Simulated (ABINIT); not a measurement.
Crystal: SrMoO3.

```
Mo Sr O
1.0
     4.08058    0.00000    0.00000
     0.00000    4.08058    0.00000
     0.00000    0.00000    4.08058
Mo Sr O
1 1 3
Direct
  0.00000 0.00000 0.00000
  0.50000 0.50000 0.50000
  0.00000 0.00000 0.50000
  0.00000 0.50000 0.00000
  0.50000 0.00000 0.00000
```

The cell is a database's computed one.

Base run:

| Item | Value |
| --- | --- |
| Program | ABINIT 10.8.3 (patched build) |
| Functional | revPBE |
| Potentials or basis | JTH PAW PBE v2.0 |
| Cutoff | 626 eV |
| k mesh | 7 × 7 × 7 |
| Occupations | fermi-dirac, width 0.05 eV |
| Spin | no spin polarisation |

Its results: band gap on the k mesh none (metal or under the smearing width); pressure -7.2 GPa.

Q: After a change of settings the same cell gave: band gap on the k mesh none (metal or under the smearing width); pressure -6.1 GPa. Which change was it?
A. functional from revPBE to PBEsol; k mesh from 7 × 7 × 7 to 6 × 6 × 6
B. functional from revPBE to RPBE
C. functional from revPBE to PBEsol; k mesh from 7 × 7 × 7 to 4 × 4 × 4
D. functional from revPBE to PBEsol; k mesh from 7 × 7 × 7 to 9 × 9 × 9

A: B.

Caveats: the PAW data sets were made with another functional, which shifts forces and pressure a little.

Cost: 12 timed runs behind this (inputs of 5 atoms) took 28 s to 2.4 min of wall time each (median 1.8 min), on one thread of Arm Neoverse V1 or Arm Neoverse V2. Among them: PBE single point, 28 s; RPBE band structure, 89 s; revPBE band structure, 93 s; PBE band structure, 2.1 min. This isn't a like-for-like benchmark. The hosts were shared with other jobs, which can slow a run.
